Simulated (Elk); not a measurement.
**PtRh: equation of state with PBE**

PtRh:

```
CELL_PARAMETERS angstrom
1.37026 0.79112 4.47624
-1.37026 0.79112 4.47624
0.00000 -1.58224 4.47624
ATOMIC_POSITIONS crystal
Pt 0.00000 0.00000 0.00000
Rh 0.50000 0.50000 0.50000
```

The cell comes from a database or a generator and needn't be the stable form of this composition.

```
Program             : Elk 11.2.3 (patched build)
Task                : equation of state
Functional          : PBE
Potentials or basis : APW+lo converged
rgkmax              : 10
k mesh              : 11 × 11 × 11
Occupations         : fermi-dirac, width 0.05 eV
Spin                : no spin polarisation
Muffin-tin radii    : Rh 2.25, Pt 2.43 bohr
gmaxvr              : 20
lmaxapw             : 10
lmaxo               : 10
nrmtscf             : 1.5
nxlo                : 2
lorbcnd             : yes
nempty              : 8
epspot              : 1e-06
epsengy             : 1e-05
maxscl              : 120
tforce              : yes
```

The equilibrium volume is 14.85 Å³/atom, the bulk modulus at fixed shape and positions is 252 GPa and the pressure derivative of the bulk modulus is 5.3.

Energy against volume, from the lowest point:
| volume (Å³/atom) | energy (meV/atom) |
| --- | --- |
| 13.684 | 85.83 |
| 13.975 | 46.28 |
| 14.266 | 19.79 |
| 14.557 | 4.76 |
| 14.848 | 0.00 |
| 15.140 | 4.18 |
| 15.431 | 16.30 |

All runs of the series together: 68 min on 2 threads of Intel(R) Xeon(R) Processor @ 2.50GHz (Skylake/Cascade Lake) (shared host).

Caveat: the cell was scaled at fixed shape and fractional positions, which overstates the stiffness of a crystal with free parameters, most of all of layers and chains. Spin-orbit coupling is left out, which matters for the levels of Pt.
